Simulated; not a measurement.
Ti2Sn:

```
CELL_PARAMETERS angstrom
4.65300 0.00000 0.00000
-2.32650 4.02962 0.00000
0.00000 0.00000 5.70000
ATOMIC_POSITIONS crystal
Sn 0.66667 0.33333 0.75000
Sn 0.33333 0.66667 0.25000
Ti 0.00000 0.00000 0.50000
Ti 0.00000 0.00000 0.00000
Ti 0.66667 0.33333 0.25000
Ti 0.33333 0.66667 0.75000
```

Base run:

- Program: an electronic-structure code
- Functional: PBEsol
- Potentials or basis: built-in PAW
- Cutoff: 420 eV (not typed: the program's choice for these potentials)
- k mesh: 7 × 7 × 5
- Occupations: fermi-dirac, width 0.05 eV
- Spin: no spin polarisation

Its results: pressure -0.5 GPa.

Q: The run is repeated on the same cell with these changes: functional from PBEsol to r2SCAN; cutoff from 420 eV (not typed: the program's choice for these potentials) to 500 eV (not typed: the program's choice for these potentials). What comes out?

A: Pressure 2.7 GPa.

Caveats: the PAW data sets come from PBE, with cores solved anew for the run's functional, which leaves a small shift of forces and pressure.

Wall times with 6 atoms in the input: PBEsol band structure, 24 s; r2SCAN band structure, 42 s. They ran on 2 threads of Arm Neoverse N1. The times give a sense of scale, and aren't a controlled comparison. The hosts were shared, so the times are rough. The program was a development build.
